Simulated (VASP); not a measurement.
Wanted: an ASE script for a VASP 6.6.1 run.

```
Task                   : relaxation of cell and atoms
Functional             : PBEsol
Potentials or basis    : VASP PAW PBE potentials, release 64 (Hf_pv, S)
Cutoff                 : 600 eV
k mesh                 : 9 × 9 × 8
Occupations            : tetrahedron
Spin                   : no spin polarisation
Optimiser              : BFGS
Further INCAR settings : ALGO = Fast; EDIFF = 1.00e-07
```

The structure of HfS lies in HfS.xyz:

```xyz
2
Lattice="3.3851959966 0.0000000000 0.0000000000 -1.6925979983 2.9316657298 0.0000000000 0.0000000000 0.0000000000 3.4292359600" Properties=species:S:1:pos:R:3 pbc="T T T"
Hf    -0.0087118019     -0.0552003340     -0.0133191525
S      1.6845530800      1.1129218760      1.7268466354
```

The cell comes from a database or a generator and needn't be the stable form of this composition.

The cell isn't the ideal one: atoms moved at random, drawn with an rms of 0.1 Å.

One way to write it, as run:

run.py

```python
from ase.calculators.vasp import Vasp
from ase.filters import FrechetCellFilter
from ase.io import read
from ase.optimize import BFGS

atoms = read('HfS.xyz')
calc = Vasp(
    directory='calc',
    xc='pbesol',
    pp='PBE',
    setups='recommended',
    prec='Accurate',
    encut=600,
    ediff=1e-07,
    ismear=-5,
    sigma=0.05,
    lreal=False,
    lasph=True,
    nelm=100,
    algo='Fast',
    isif=2,
    lwave=False,
    lcharg=False,
    kpts=[9, 9, 8],
    gamma=True,
)
atoms.calc = calc
opt = BFGS(FrechetCellFilter(atoms), trajectory='relax.traj')
converged = opt.run(fmax=0.005, steps=40)
print('converged:', converged)

print('energy (eV):', atoms.get_potential_energy())
print('free energy (eV):', atoms.get_potential_energy(force_consistent=True))
print('forces (eV/A):')
print(atoms.get_forces())
print('stress (eV/A^3, Voigt):', atoms.get_stress())
print('Fermi level (eV):', calc.get_fermi_level())
print('cell (A, degrees):', atoms.cell.cellpar())
print('volume (A^3):', atoms.get_volume())
print('scaled positions:')
print(atoms.get_scaled_positions())
```

Potentials or basis: VASP PAW PBE potentials, release 64 (Hf_pv, S).

Run with:

```bash
$ python run.py
```

It gave:

* Relaxed volume: 16.60 Å³/atom
* Relaxed cell: a = 3.349 Å, b = 3.357 Å, c = 3.407 Å, α = 90.01°, β = 90.00°, γ = 119.92°
* Space group after relaxing (to 0.05 Å): P-6m2 (No. 187)
* Energy gained by relaxing: 102.6 meV/atom
* Ionic steps: 10
* Pressure after relaxing: 0.0 GPa
* Band gap on the k mesh: 0.03 eV, indirect (least direct gap 0.04 eV)

Caveat: the PAW data sets were made with another functional, which shifts forces and pressure a little; spin-orbit coupling is left out, which moves the levels of the heavy elements; an odd mesh through Γ misses points on the zone boundary, where band edges often lie.

Wall time 21 min on 1 thread of Intel(R) Xeon(R) Platinum 8375C CPU @ 2.90GHz (Ice Lake) (shared host), peak memory 0.24 GiB.
